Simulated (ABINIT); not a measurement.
Set up this calculation in ABINIT 10.8.3 (patched build), as the native input.

```yaml
Task: equation of state
Functional: PBEsol
Potentials_or_basis: PseudoDojo NC SR PBEsol v0.4.1 standard
Cutoff: 1116 eV
k_mesh: 10 × 10 × 6
Occupations: fermi-dirac, width 0.05 eV
Spin: no spin polarisation
```

Crystal: Ag.

```xyz
2
Lattice="2.9300 0.0000 0.0000 -1.4650 2.5375 0.0000 0.0000 0.0000 4.7900" Properties=species:S:1:pos:R:3 pbc="T T T"
Ag    1.4650    0.8458    3.5925
Ag    0.0000    1.6916    1.1975
```

This isn't the form of Ag at room conditions, which is fcc.

One way to write it, as run:

run.abi

```
# Datasets: one volume each
ndtset 7
getwfk -1
scalecart1 3*0.9795861087
scalecart2 3*0.9864848297
scalecart3 3*0.9932883884
scalecart4 3*1.0000000000
scalecart5 3*1.0066227096
scalecart6 3*1.0131594038
scalecart7 3*1.0196128224

# Pseudopotentials
pp_dirpath "./"
pseudos "Ag.upf"

# Structure
acell 2.93 2.93 4.79 Angstrom
rprim
     1.0000000000     0.0000000000     0.0000000000
    -0.5000000000     0.8660254038     0.0000000000
     0.0000000000     0.0000000000     1.0000000000
ntypat 1
znucl 47
natom 2
typat 1 1
xred
     0.6666666667     0.3333333333     0.7500000000
     0.3333333333     0.6666666667     0.2500000000

# Plane-wave basis
ecut 41.0

# k points
kptopt 1
ngkpt 10 10 6
nshiftk 1
shiftk 0.0 0.0 0.0

# Exchange and correlation
ixc -116133

# Bands and occupations
nband 23
occopt 3
tsmear 0.05 eV

# SCF cycle
nstep 100
tolvrs 1.0e-10

# Output
iomode 3
prtwf 1
prtden 0
prteig 0
prtebands 0
```

Potentials or basis: PseudoDojo NC SR PBEsol v0.4.1 standard.

Command:

```bash
$ abinit run.abi > log 2>&1
```

Results of the run:

```json
{
 "Equilibrium volume": "16.73 Å³/atom (rough: see the caveat)",
 "Bulk modulus at fixed shape and positions": "117 GPa (rough)"
}
```

Caveat: pressures at fixed basis lie under the slope of the energies; the minimum lies near or beyond the end of the volumes run; the cell was scaled at fixed shape and fractional positions, which overstates the stiffness of a crystal with free parameters, most of all of layers and chains.

Wall time 10 min on 1 thread of Arm Neoverse V2, with other jobs on the host, peak memory 0.16 GiB.
